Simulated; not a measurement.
HoSi2Ir2:

```
Ir Ho Si
1.0
    -2.02100    2.02100    4.85350
     2.02100   -2.02100    4.85350
     2.02100    2.02100   -4.85350
Ir Ho Si
2 1 2
Direct
  0.25000 0.75000 0.50000
  0.75000 0.25000 0.50000
  0.00000 0.00000 0.00000
  0.62500 0.62500 0.00000
  0.37500 0.37500 0.00000
```

Alike in all runs: program unnamed; functional PBE; potentials or basis built-in PAW; cutoff 420 eV (not typed: the program's choice for these potentials); k mesh 8 × 8 × 8; occupations fermi-dirac, width 0.05 eV.

The same cell was started in several ways:

```tsv
start	free energy over the lowest (meV/atom)	net moment (μB)	site or absolute moments (μB)	gap
collinear spin, program default start; fixed moment 0	507.5	0.00	-	-
collinear spin, ferromagnetic start of up to 4 μB; fixed moment 5.2	107.2	5.20	Ir +0.23; Ho +4.00; Si +0.06	-
collinear spin, ferromagnetic start of up to 8 μB; fixed moment 10.4	1721.7	10.40	Ir +1.27; Ho +4.97; Si +0.27	-
collinear spin, ferromagnetic start of up to 1 μB; fixed moment 1.3	241.6	1.30	Ir -0.19; Ho +2.37; Si -0.06	-
collinear spin, ferromagnetic start of up to 3 μB; fixed moment 3.9	0.0	3.90	Ir +0.04; Ho +3.65; Si +0.01	-
collinear spin, ferromagnetic start of up to 6 μB; fixed moment 7.8	673.2	7.80	Ir +0.82; Ho +4.44; Si +0.14	-
collinear spin, ferromagnetic start of up to 2 μB; fixed moment 2.6	60.4	2.60	Ir -0.13; Ho +3.38; Si -0.05	-
collinear spin, ferromagnetic start of up to 5 μB; fixed moment 6.5	344.6	6.50	Ir +0.52; Ho +4.22; Si +0.10	-
```

All polarised runs hold their moment fixed, so the table maps the energy against it. A still lower state may exist.

Caveats: the magnetic or orbital state may not be the lowest; the total moment is fixed, so each spin has its own Fermi level; without U or exact exchange the f levels are misplaced, which can close gaps and shift moments and volumes.

Timing: 8 timed runs behind this (PBE single point; inputs of 5 atoms) took 19 s to 2.6 min of wall time each (median 33 s), on 2 threads of Arm Neoverse V1. Launch command: `dft run input.yaml --threads 2 --pin off --max-ram 5632MiB --backend cpu --events-out ev --progress --plain --runs-dir out`. The hosts were shared, so the times are rough. The program was a development build.
